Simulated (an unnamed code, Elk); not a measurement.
Files that Elk wrote for MgRh, in atomic units. Theory: DFT, PBE, all-electron APW+lo, Dirac cores, scalar-relativistic bands (Elk 11.2.3 with local patches).

```xyz
2
Lattice="3.0869 0.0000 0.0000 0.0000 3.0869 0.0000 0.0000 0.0000 3.0869" Properties=species:S:1:pos:R:3 pbc="T T T"
Mg    0.0000    0.0000    0.0000
Rh    1.5434    1.5434    1.5434
```

The cell is the one relaxed in the Materials Project (mp-1172), not relaxed further here; entries there can be hypothetical.

Settings: a Γ-centred 11×11×11 k mesh, Fermi–Dirac smearing of 0.0544 eV, R·Kmax = 8 on the mean sphere radius, lmax = 10, no spin polarisation; Elk's stock basis has no local orbital for empty d or f shells, so empty levels can lie too high; the unnamed code's LAPW agrees with Elk's plain run of this crystal in finding no gap (where the two part, Elk's levels and gaps are left out).

Spin polarisation is left out, and whether a magnetic state lies lower isn't shown here.

EVALCORE.OUT

```
Species :    1 (Mg), atom :    1
 n =  1, l =  0, k =  1 :   -45.79650654    
Species :    2 (Rh), atom :    1
 n =  1, l =  0, k =  1 :   -845.7656986    
 n =  2, l =  0, k =  1 :   -122.2036151    
 n =  2, l =  1, k =  1 :   -113.1094819    
 n =  2, l =  1, k =  2 :   -107.7945931    
 n =  3, l =  0, k =  1 :   -21.46482838    
 n =  3, l =  1, k =  1 :   -17.90593834    
 n =  3, l =  1, k =  2 :   -16.99145705    
 n =  3, l =  2, k =  2 :   -10.69285157    
 n =  3, l =  2, k =  3 :   -10.51247694
```

LINENGY.OUT

```
Species : 1 (Mg), atom : 1
 APW functions :
  l = 0, energy derivative = 0 :   0.1500000000    
  l = 1, energy derivative = 0 :   0.1500000000    
  l = 2, energy derivative = 0 :   0.1500000000    
  l = 3, energy derivative = 0 :   0.1500000000    
  l = 4, energy derivative = 0 :   0.1500000000    
  l = 5, energy derivative = 0 :   0.1500000000    
  l = 6, energy derivative = 0 :   0.1500000000    
  l = 7, energy derivative = 0 :   0.1500000000    
  l = 8, energy derivative = 0 :   0.1500000000    
  l = 9, energy derivative = 0 :   0.1500000000    
  l = 10, energy derivative = 0 :   0.1500000000    
 local-orbital functions :
  l.o. = 1, l = 0, energy derivative = 0 :   0.1500000000    
  l.o. = 1, l = 0, energy derivative = 1 :   0.1500000000    
  l.o. = 2, l = 1, energy derivative = 0 :   0.1500000000    
  l.o. = 2, l = 1, energy derivative = 1 :   0.1500000000    
  l.o. = 3, l = 0, energy derivative = 0 :   0.1500000000    
  l.o. = 3, l = 0, energy derivative = 0 :   -2.450794550    
  l.o. = 4, l = 1, energy derivative = 0 :   0.1500000000    
  l.o. = 4, l = 1, energy derivative = 0 :   -1.228614199    
  l.o. = 5, l = 1, energy derivative = 0 :   0.1500000000    
  l.o. = 5, l = 1, energy derivative = 1 :   0.1500000000    
  l.o. = 5, l = 1, energy derivative = 2 :   0.1500000000    
Species : 2 (Rh), atom : 1
 APW functions :
  l = 0, energy derivative = 0 :   0.1500000000    
  l = 1, energy derivative = 0 :   0.1500000000    
  l = 2, energy derivative = 0 :   0.1500000000    
  l = 3, energy derivative = 0 :   0.1500000000    
  l = 4, energy derivative = 0 :   0.1500000000    
  l = 5, energy derivative = 0 :   0.1500000000    
  l = 6, energy derivative = 0 :   0.1500000000    
  l = 7, energy derivative = 0 :   0.1500000000    
  l = 8, energy derivative = 0 :   0.1500000000    
  l = 9, energy derivative = 0 :   0.1500000000    
  l = 10, energy derivative = 0 :   0.1500000000    
 local-orbital functions :
  l.o. = 1, l = 0, energy derivative = 0 :   0.1500000000    
  l.o. = 1, l = 0, energy derivative = 1 :   0.1500000000    
  l.o. = 2, l = 1, energy derivative = 0 :   0.1500000000    
  l.o. = 2, l = 1, energy derivative = 1 :   0.1500000000    
  l.o. = 3, l = 2, energy derivative = 0 :   0.1500000000    
  l.o. = 3, l = 2, energy derivative = 1 :   0.1500000000    
  l.o. = 4, l = 0, energy derivative = 0 :   0.1500000000    
  l.o. = 4, l = 0, energy derivative = 0 :   -2.569131040    
  l.o. = 5, l = 1, energy derivative = 0 :   0.1500000000    
  l.o. = 5, l = 1, energy derivative = 0 :   -1.389892601    
  l.o. = 6, l = 2, energy derivative = 0 :   0.1500000000    
  l.o. = 6, l = 2, energy derivative = 0 :   0.2854788586
```

The reference level, the Fermi level, lies at 0.26952 Ha. How far below it, in eV, is the 1s level of the first atom?

1253.5 eV.

Wall-clock with 2 atoms in the input: unnamed code, 25 s on one thread of Arm Neoverse V1. Time covers all that its run computed. The unnamed code was a development build.
